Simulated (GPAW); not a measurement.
Input of a GPAW 26.7.0 run:

run.py

```python
from ase import Atoms
from ase.filters import FrechetCellFilter
from ase.io import write
from ase.optimize import BFGS
from ase.units import GPa
from gpaw import GPAW, PW, setup_paths

setup_paths.insert(0, '.')

atoms = Atoms(['Ti', 'O'],
              cell=[[3.031, 0.0, 0.0],
                    [-1.5155, 2.6249229989, 0.0],
                    [0.0, 0.0, 3.2377]],
              scaled_positions=[[0.6666666667, 0.3333333333, 0.0],
                                [0.0, 0.0, 0.5]],
              pbc=True)

calc = GPAW(mode=PW(800),
            xc='PBEsol',
            kpts={'size': (7, 7, 6), 'gamma': True},
            occupations={'name': 'fermi-dirac', 'width': 0.05},
            nbands=19,
            convergence={'density': 1e-05, 'forces': 0.0001},
            maxiter=150,
            txt='gpaw.txt')
atoms.calc = calc
opt = BFGS(FrechetCellFilter(atoms, scalar_pressure=5 * GPa), trajectory='relax.traj', logfile='-')
done = opt.run(fmax=0.02, steps=60)
calc.write('gs.gpw')
write('result.traj', atoms)
print('Converged:', done)
print('Cell:', atoms.cell.cellpar().round(4))
print('Volume:', round(atoms.get_volume(), 4))
print(atoms.get_scaled_positions().round(5))
```

Potentials or basis: PAW data sets generated in the run's folder for this functional, pw.

Command:

```sh
$ gpaw-setup -f PBEsol O Ti
$ OMP_NUM_THREADS=1 python run.py
```

**Question.** Predict the band gap on the k mesh.

**Answer.** None (metal or under the smearing width).

**Question.** Estimate the relaxed cell.

**Answer.** a = 2.775 Å, b = 2.775 Å, c = 2.787 Å, α = 90.00°, β = 90.00°, γ = 120.00°.

**Question.** Estimate the relaxed volume.

**Answer.** 9.29 Å³/atom.

Final structure:
```cif
data_structure
_symmetry_space_group_name_H-M 'P 1'
_symmetry_Int_Tables_number 1
_cell_length_a 2.7748
_cell_length_b 2.7748
_cell_length_c 2.7871
_cell_angle_alpha 90.000
_cell_angle_beta 90.000
_cell_angle_gamma 120.000
_cell_volume 18.59
loop_
_atom_site_label
_atom_site_type_symbol
_atom_site_fract_x
_atom_site_fract_y
_atom_site_fract_z
_atom_site_occupancy
Ti1 Ti 0.66667 0.33333 0.00000 1
O1 O 0.00000 0.00000 0.50000 1
```

Caveat: the real-space grid changes only in steps as the cell moves; the volume moved by over 15 % at a fixed basis, so the end points are rough; semilocal functionals often make such compounds metallic where correlation or magnetic order opens a gap, which also shifts bond lengths.

Timing: the PBEsol cell relaxation behind this (2 atoms in its input) took 65 s of wall time on one thread of Arm Neoverse V2. The host was shared, so the time is rough.
